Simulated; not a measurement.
# Al2O3 (Corundum): the gap up the ladder of methods

Aim: the gap of Al2O3 (Corundum) at several levels of theory on one structure, with the time that each takes.

Calculated with an electronic-structure code; density functionals, hybrids and G0W0, plane waves, PAW.

**The experiments to reproduce.**

- Gap 8.7 eV: optical band gap of host from absorption; optical absorption, quoted from earlier work; bulk crystal (high-purity reference sample) (quoted in “Multi-petahertz electron interference in Cr:Al2O3 solid-state material”, 2018, pmc:5906618).

Report form: the programs' logs are mostly left out.

In doubt: masses and optical values from hybrid runs of this build are listed as unsure (step 9), which bears on the screening that GW takes from such a start.

### Step 1. The starting structure

It takes space group R-3c (No. 167, trigonal). The conventional cell has a = 4.760 Å, b = 4.760 Å, c = 12.996 Å, α = 90.00°, β = 90.00°, γ = 120.00°. Nearest to Al lie 6 O at 1.85 to 1.97 Å. Nearest to O lie 4 Al at 1.85 to 1.97 Å. Farther neighbours and most contacts between anions are not listed.

The cell and positions come from the Crystallography Open Database and are kept as given unless a step says otherwise. The default PAW set here is soft_2. Its files were made with PBE.

### Step 2. LDA on the 6×6×6 mesh

This step: DFT, LDA, plane waves, PAW.

File input.yaml:

```yaml
crystal:
  lattice:
    - [2.38025, 1.3742379782, 4.3318666667]
    - [-2.38025, 1.3742379782, 4.3318666667]
    - [0.0, -2.7484759565, 4.3318666667]
  atoms:
    - { symbol: Al, position: [0.35216, 0.35216, 0.35216] }
    - { symbol: Al, position: [0.14784, 0.14784, 0.14784] }
    - { symbol: Al, position: [0.64784, 0.64784, 0.64784] }
    - { symbol: Al, position: [0.85216, 0.85216, 0.85216] }
    - { symbol: O, position: [0.55668, 0.94332, 0.25] }
    - { symbol: O, position: [0.25, 0.55668, 0.94332] }
    - { symbol: O, position: [0.94332, 0.25, 0.55668] }
    - { symbol: O, position: [0.44332, 0.05668, 0.75] }
    - { symbol: O, position: [0.75, 0.44332, 0.05668] }
    - { symbol: O, position: [0.05668, 0.75, 0.44332] }
kpoints:
  mp_grid: { grid: [6, 6, 6] }
  band_path:
    path:
      - [0.0, 0.0, 0.0]
      - [0.5, 0.5, 0.5]
      - [0.76623952, 0.23376048, 0.5]
      - [0.5, -0.23376048, 0.23376048]
      - [0.5, 0.0, 0.0]
      - [0.36688024, -0.36688024, 0.0]
      - [0.63311976, 0.0, 0.36688024]
      - [0.5, 0.0, 0.5]
    npoints: 1
hamiltonian:
  xc: lda
scf:
  occupations: { method: fixed }
  n_extra_bands: 7
output:
  eigenvalues: true
  forces: true
  stress: true
```

The run is started by

```bash
$ dft run input.yaml --threads 3 --pin off --max-ram 92160MiB --backend cuda --events-out ev --progress --plain --runs-dir out --devices 1 --max-vram 13GiB  # rebuilt from the run's record
```

Run time: 4.5 s. Hardware: 1 × NVIDIA H100 80GB HBM3 (shared by 6 runs) with 3 threads of AMD EPYC 7R13 (Zen 3), shared host; peak memory 0.9 GiB; 3.7 s of CPU time.

Numbers from this step:

```
pressure             : -5.291 GPa
gap                  : 6.160 eV
valence top at       : Γ
conduction bottom at : Γ
least direct gap     : 6.160 eV
```

Over mesh and listed points the gap is 6.160 eV, direct, at k = Γ. The pressure in this cell is -5 GPa; the cell is kept.

### Step 3. PBE on the 6×6×6 mesh

Levels along a band path and on the mesh show where this functional puts the band edges.

This step: DFT, PBE, plane waves, PAW.

Edit input.yaml of step 2 so:

```diff
@@ -20,15 +20,10 @@
     path:
-      - [0.0, 0.0, 0.0]
-      - [0.5, 0.5, 0.5]
-      - [0.76623952, 0.23376048, 0.5]
-      - [0.5, -0.23376048, 0.23376048]
-      - [0.5, 0.0, 0.0]
-      - [0.36688024, -0.36688024, 0.0]
-      - [0.63311976, 0.0, 0.36688024]
-      - [0.5, 0.0, 0.5]
-    npoints: 1
+      - [[0.0, 0.0, 0.0], [0.5, 0.5, 0.5], [0.76623952, 0.23376048, 0.5]]
+      - [[0.5, -0.23376048, 0.23376048], [0.5, 0.0, 0.0], [0.0, 0.0, 0.0], [0.36688024, -0.36688024, 0.0]]
+      - [[0.63311976, 0.0, 0.36688024], [0.5, 0.0, 0.5], [0.0, 0.0, 0.0]]
+    npoints: 10
 hamiltonian:
-  xc: lda
+  xc: pbe
 scf:
-  occupations: { method: fixed }
+  occupations: { method: fermi_dirac, width: 0.02 }
   n_extra_bands: 7
@@ -38 +33,5 @@
   stress: true
+  write_density: true
+  write_potential: true
+  elf: true
+  volumetric_format: npy
```

It took 5.6 s on 1 × NVIDIA H100 80GB HBM3 (shared by 6 runs) with 3 threads; peak memory 0.95 GiB; 4.9 s of CPU time.

Numbers from this step:

| Property | Result |
| --- | --- |
| pressure | 7.343 GPa |
| filled bands | 24 |
| gap | 6.217 eV |
| valence top at | Γ |
| conduction bottom at | Γ |
| least direct gap | 6.217 eV |

Over mesh and path the gap is 6.217 eV, direct, at k = Γ. The pressure in this cell is 7 GPa; the cell is kept. PBE against LDA: 6.217 − 6.160 = +0.057 eV, with the same mesh, files and cutoff, and both edges at the same k points.

### Step 4. r2SCAN on the 6×6×6 mesh

r2SCAN is a meta-GGA: it depends on the kinetic-energy density as well as on the density and its gradient.

This step: DFT, r2SCAN, plane waves, PAW.

input.yaml, the sections that differ from step 3:

```yaml
kpoints:
  mp_grid: { grid: [6, 6, 6] }
  band_path:
    path:
      - [0.0, 0.0, 0.0]
      - [0.5, 0.5, 0.5]
      - [0.76623952, 0.23376048, 0.5]
      - [0.5, -0.23376048, 0.23376048]
      - [0.5, 0.0, 0.0]
      - [0.36688024, -0.36688024, 0.0]
      - [0.63311976, 0.0, 0.36688024]
      - [0.5, 0.0, 0.5]
    npoints: 1
hamiltonian:
  xc: r2scan
scf:
  occupations: { method: fixed }
  n_extra_bands: 7
# crystal, output: as in step 3
```

The job ended after 5.3 s (1 × NVIDIA H100 80GB HBM3 (shared by 6 runs) with 3 threads; peak memory 1.1 GiB).

Numbers from this step:

```yaml
pressure: -0.1881 GPa
gap: 7.114 eV
valence_top_at: Γ
conduction_bottom_at: Γ
least_direct_gap: 7.114 eV
```

Over mesh and listed points the gap is 7.114 eV, direct, at k = Γ. r2SCAN against PBE: 7.114 − 6.217 = +0.897 eV. The runs also differ in plane-wave cutoff (420 eV and 500 eV), so how much of this comes from the functional alone is not known.

### Step 5. HSE06 on the 4×4×4 mesh

HSE06 mixes in a quarter of exact exchange at short range.

This step: DFT, HSE06, plane waves, PAW.

Edit input.yaml of step 4 so:

```diff
@@ -17,3 +17,3 @@
 kpoints:
-  mp_grid: { grid: [6, 6, 6] }
+  mp_grid: { grid: [4, 4, 4] }
   band_path:
@@ -30,3 +30,3 @@
 hamiltonian:
-  xc: r2scan
+  xc: hse06
 scf:
@@ -36,7 +36 @@
   eigenvalues: true
-  forces: true
-  stress: true
-  write_density: true
-  write_potential: true
-  elf: true
-  volumetric_format: npy
```

It took 17 s on 1 × NVIDIA H100 80GB HBM3 (shared by 6 runs) with 3 threads; peak memory 1.3 GiB; 29 s of CPU time.

This step gave:

```
gap                     : 8.080 eV
valence top at          : Γ
conduction bottom at    : Γ
least direct gap        : 8.080 eV
exact-exchange fraction : 0.25
```

Over mesh and listed points the gap is 8.080 eV, direct, at k = Γ. HSE06 against PBE: 8.080 − 6.217 = +1.863 eV. The runs also differ in mesh (6×6×6 and 4×4×4), so how much of this comes from the functional alone is not known.

### Step 6. PBE0 on the 4×4×4 mesh

PBE0 mixes in a quarter of exact exchange at all distances.

This step: DFT, PBE0, plane waves, PAW.

Edit input.yaml of step 5 so:

```diff
@@ -30,3 +30,3 @@
 hamiltonian:
-  xc: hse06
+  xc: pbe0
 scf:
@@ -36 +36,5 @@
   eigenvalues: true
+  write_density: true
+  write_potential: true
+  elf: true
+  volumetric_format: npy
```

Wall time 19 s (1 × NVIDIA H100 80GB HBM3 (shared by 6 runs) with 3 threads); peak memory 1.3 GiB.

Numbers from this step:

- gap: 8.831 eV
- valence top at: Γ
- conduction bottom at: Γ
- least direct gap: 8.831 eV
- exact-exchange fraction: 0.25

Over mesh and listed points the gap is 8.831 eV, direct, at k = Γ. PBE0 against HSE06: 8.831 − 8.080 = +0.751 eV, with the same mesh, files and cutoff, and both edges at the same k points.

### Step 7. DDH-PBE0 on the 4×4×4 mesh

The input asks for a share of exact exchange of one over the crystal's ε∞, which the program works out first.

This step: DFT, dielectric-dependent PBE0 (fraction 1/eps_inf of PBE), plane waves, PAW.

Edit input.yaml of step 6 so:

```diff
@@ -16,2 +16,3 @@
     - { symbol: O, position: [0.05668, 0.75, 0.44332] }
+  host: atoms
 kpoints:
@@ -30,3 +31,6 @@
 hamiltonian:
-  xc: pbe0
+  xc:
+    exchange: pbe
+    correlation: pbe
+    exx: { coeff: inverse_dielectric }
 scf:
@@ -36,5 +40 @@
   eigenvalues: true
-  write_density: true
-  write_potential: true
-  elf: true
-  volumetric_format: npy
```

Wall time 33 s (1 × NVIDIA H100 80GB HBM3 (shared by 6 runs) with 3 threads); peak memory 1.4 GiB.

This step gave:

| Property | Result |
| --- | --- |
| gap | 9.460 eV |
| valence top at | Γ |
| conduction bottom at | Γ |
| least direct gap | 9.460 eV |
| exact-exchange fraction | 0.3088 |

Over mesh and listed points the gap is 9.460 eV, direct, at k = Γ. DDH-PBE0 against PBE0: 9.460 − 8.831 = +0.629 eV, with the same mesh, files and cutoff, and both edges at the same k points.

### Step 8. G0W0@PBE, 4×4×4 mesh, 466 empty bands, screening to 180 eV

G0W0 replaces the xc potential by a self-energy built once from the orbitals of the start. Levels are corrected in the window of bands that the input names, at points of the mesh.

This step: G0W0 on PBE, plane waves, PAW.

Edit input.yaml of step 7 so:

```diff
@@ -16,25 +16,13 @@
     - { symbol: O, position: [0.05668, 0.75, 0.44332] }
-  host: atoms
 kpoints:
   mp_grid: { grid: [4, 4, 4] }
-  band_path:
-    path:
-      - [0.0, 0.0, 0.0]
-      - [0.5, 0.5, 0.5]
-      - [0.76623952, 0.23376048, 0.5]
-      - [0.5, -0.23376048, 0.23376048]
-      - [0.5, 0.0, 0.0]
-      - [0.36688024, -0.36688024, 0.0]
-      - [0.63311976, 0.0, 0.36688024]
-      - [0.5, 0.0, 0.5]
-    npoints: 1
 hamiltonian:
-  xc:
-    exchange: pbe
-    correlation: pbe
-    exx: { coeff: inverse_dielectric }
+  xc: pbe
 scf:
   occupations: { method: fixed }
-  n_extra_bands: 7
-output:
-  eigenvalues: true
+gw:
+  n_empty_bands: 466
+  ecut_chi: 180.0
+  qp_bands: [v3, c3]
+  qp_kpoints: band_edges
+  screening: { model: contour_deformation }
```

Wall time 29 s (1 × NVIDIA H100 80GB HBM3 (shared by 6 runs) with 3 threads); peak memory 1.7 GiB.

This step gave:

```
bands summed                                    : 490
RPA ε∞ on this mesh (eigenvalues)               : 3.058, 3.089, 3.089
plane waves in the screening matrix             : 465
G0W0 gap over the corrected points              : 8.971 eV
k of the valence top                            : 0, 0, 0
k of the conduction bottom                      : 0, 0, 0
starting gap on the mesh                        : 6.217 eV
Z at the valence top                            : 0.8065
Z at the conduction bottom                      : 0.8496
least direct G0W0 gap over the corrected points : 8.971 eV
```

Over 11 of 13 irreducible mesh points the G0W0 gap is 8.971 eV, direct, at k = Γ. The PBE gap of this run on the mesh is 6.217 eV. The two states that bound the G0W0 gap lie that far apart at the start, so the correction of the gap is 8.971 − 6.217 = +2.754 eV.

### Step 9. G0W0@HSE06, 4×4×4 mesh, 466 empty bands, screening to 180 eV

This step: G0W0 on HSE06, plane waves, PAW.

Edit input.yaml of step 8 so:

```diff
@@ -19,3 +19,3 @@
 hamiltonian:
-  xc: pbe
+  xc: hse06
 scf:
```

Run time: 58 s. Hardware: 1 × NVIDIA H100 80GB HBM3 (shared by 6 runs) with 3 threads; peak memory 2 GiB; 80 s of CPU time.

This step gave:

```
bands summed                                    : 490
RPA ε∞ on this mesh (eigenvalues)               : 2.694, 2.715, 2.715
plane waves in the screening matrix             : 465
G0W0 gap over the corrected points              : 9.774 eV
k of the valence top                            : 0, 0, 0
k of the conduction bottom                      : 0, 0, 0
starting gap on the mesh                        : 8.080 eV
Z at the valence top                            : 0.8315
Z at the conduction bottom                      : 0.8697
least direct G0W0 gap over the corrected points : 9.774 eV
```

Over 11 of 13 irreducible mesh points the G0W0 gap is 9.774 eV, direct, at k = Γ. The HSE06 gap of this run on the mesh is 8.080 eV. The two states that bound the G0W0 gap lie that far apart at the start, so the correction of the gap is 9.774 − 8.080 = +1.694 eV. G0W0@HSE06 against G0W0@PBE with 490 bands: 9.774 − 8.971 = +0.803 eV, with the same mesh, files and cutoffs, and both edges at the same k points.

### Step 10. G0W0@r2SCAN, 4×4×4 mesh, 466 empty bands, screening to 180 eV

This step: G0W0 on r2SCAN, plane waves, PAW.

Edit input.yaml of step 9 so:

```diff
@@ -19,3 +19,3 @@
 hamiltonian:
-  xc: hse06
+  xc: r2scan
 scf:
```

It took 20 s on 1 × NVIDIA H100 80GB HBM3 (shared by 6 runs) with 3 threads; peak memory 1.9 GiB; 32 s of CPU time.

Numbers from this step:

| Property | Result |
| --- | --- |
| bands summed | 490 |
| RPA ε∞ on this mesh (eigenvalues) | 2.814, 2.842, 2.842 |
| plane waves in the screening matrix | 465 |
| G0W0 gap over the corrected points | 9.422 eV |
| k of the valence top | 0, 0, 0 |
| k of the conduction bottom | 0, 0, 0 |
| starting gap on the mesh | 7.114 eV |
| Z at the valence top | 0.8203 |
| Z at the conduction bottom | 0.8613 |
| least direct G0W0 gap over the corrected points | 9.422 eV |

Over 12 of 13 irreducible mesh points the G0W0 gap is 9.422 eV, direct, at k = Γ. The r2SCAN gap of this run on the mesh is 7.114 eV. The two states that bound the G0W0 gap lie that far apart at the start, so the correction of the gap is 9.422 − 7.114 = +2.308 eV. G0W0@r2SCAN against G0W0@HSE06 with 490 bands: 9.422 − 9.774 = −0.352 eV. The runs also differ in plane-wave cutoff (420 eV and 500 eV), so how much of this comes from the start alone is not known.

(Part 1 of 2 ends here.)

[Paths, hosts, dates, memory and timing lines, banners, echoed tables and standing remarks are left out of the program output.]

[Logs are printed without paths, hosts, clocks, repeated set-up lines and the standing remarks that a program may print on its own settings, such as how far it seeks lower states.]

[Runs of the session that timed out or met a known fault of the program may be left out.]

[Cells called generated may have been cut or substituted from an entry of the Crystallography Open Database or the Materials Project.]

[Hosts, paths, dates, database ids (printed as entryN), source tags and the programs' standing remarks are cut or masked in the printed files.]

[Where an RPA ε∞ is given, it is that of the G0W0 mesh and is not shown converged in it. Names of k-points follow the symmetry that the program found, which can be lower than the space group named. Band edges on a path are those of the sampled points; other points can move an edge, and change direct to indirect where valleys lie close.]

[Hybrid gaps are those of their k-mesh and are not shown converged in it.]
